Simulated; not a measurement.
## LiInSi₂O₆ and a variant

Base: an entry of the Crystallography Open Database (COD) whose atoms were relaxed with PBE, the cell held.

```
Li In Si O
1.0
     4.90350   -4.52750    0.00000
     4.90350    4.52750    0.00000
    -1.88429    0.00000    5.04244
Li In Si O
2 2 4 12
Cartesian
  4.4324 -2.3311 1.2606
  3.4903 2.3311 3.7818
  4.4324 3.5366 1.2606
  3.4903 -3.5366 3.7818
  2.4456 0.7678 1.4113
  6.4193 0.7678 1.1099
  5.4772 -0.7678 3.6311
  1.5034 -0.7678 3.9325
  0.8981 0.7570 0.8324
  7.9667 0.7570 1.6888
  7.0246 -0.7570 4.2101
  -0.0440 -0.7570 3.3536
  2.9483 2.2106 1.9043
  5.9166 2.2106 0.6169
  4.9745 -2.2106 3.1382
  2.0061 -2.2106 4.4255
  3.4190 0.2351 0.1948
  5.4458 0.2351 2.3264
  4.5037 -0.2351 4.8476
  2.4769 -0.2351 2.7160
```

Sites (sets of like atoms) are named by element and the number of their first atom in this list.

Level of theory: DFT, PBE, plane waves and PAW, scalar-relativistic, 420 eV cutoff, Γ-centred 4×4×4 k-points, Fermi–Dirac smearing 0.02 eV.

(1) Variant: atom 3 (In) moved by 0.05 Å along (-0.017, 0.032, 0.034) Å. What happens to the gradients (10²¹ V/m²)?

Results:

(1) 

| site | atoms | V_zz base | η base | V_zz variant | η variant |
| --- | --- | --- | --- | --- | --- |
| In3 | 3 | -3.60 | 0.41 | -3.30 | 0.77 |
| In4 | 4 | -3.60 | 0.41 | -3.56 | 0.46 |
| Si5 | 5 | -2.61 | 0.48 | -2.59 | 0.49 |
| Si6 | 6 | -2.61 | 0.48 | -2.67 | 0.49 |
| Si8 | 8 | -2.61 | 0.48 | -2.60 | 0.51 |
| O9 | 9 | -5.65 | 0.79 | -5.73 | 0.77 |
| O10 | 10 | -5.65 | 0.79 | -5.65 | 0.80 |
| O11 | 11 | -5.65 | 0.79 | -5.57 | 0.80 |
| O12 | 12 | -5.65 | 0.79 | -5.64 | 0.84 |
| O13 | 13 | 7.13 | 0.36 | 7.25 | 0.34 |
| O14 | 14 | 7.13 | 0.36 | 7.05 | 0.38 |
| O17 | 17 | 9.21 | 0.19 | 9.23 | 0.18 |
| O18 | 18 | 9.21 | 0.19 | 9.18 | 0.19 |
| O19 | 19 | 9.21 | 0.19 | 9.19 | 0.19 |

The largest change of V_zz is on In3, from -3.60 to -3.30. In per cent, |V_zz| changes by -8 to -1 on In, -1 to +3 on Si, -1 to +2 on O (all sites that start above 0.5). Where |V_zz| stays above 0.1, η moves most on In3, from 0.41 to 0.77. The table leaves out 6 of the 20 sites, with |V_zz| up to 9.22; their tensors move by 0.05 at most along any direction. The statements above cover all sites. The number of symmetry-distinct sites goes from 6 to 20.

Without spin–orbit coupling (the program notes it for In) the gradients can shift by some per cent, and by up to a factor of two, as the program warns. With these PAW files V_zz is typically within 2 to 3 % of all-electron values, but misses above 10 % occur on Li.
For the base: At this cell the principal stresses reach 5 GPa in size with PBE, which can matter for small gradients.
For the variant: The atoms aren't relaxed after the move (largest force 0.9 eV/Å).

Of two timed runs behind this (inputs of 20 atoms), the shorter needed 24 s of wall time and the longer 88 s, on 4 threads of Intel Xeon Platinum 8259CL (Skylake/Cascade Lake). Launch command: `dft run input.yaml --threads 4 --pin off --max-ram 8192MiB --backend cpu --events-out ev --progress --plain --runs-dir out`. The hosts were shared, and the program was a development build.
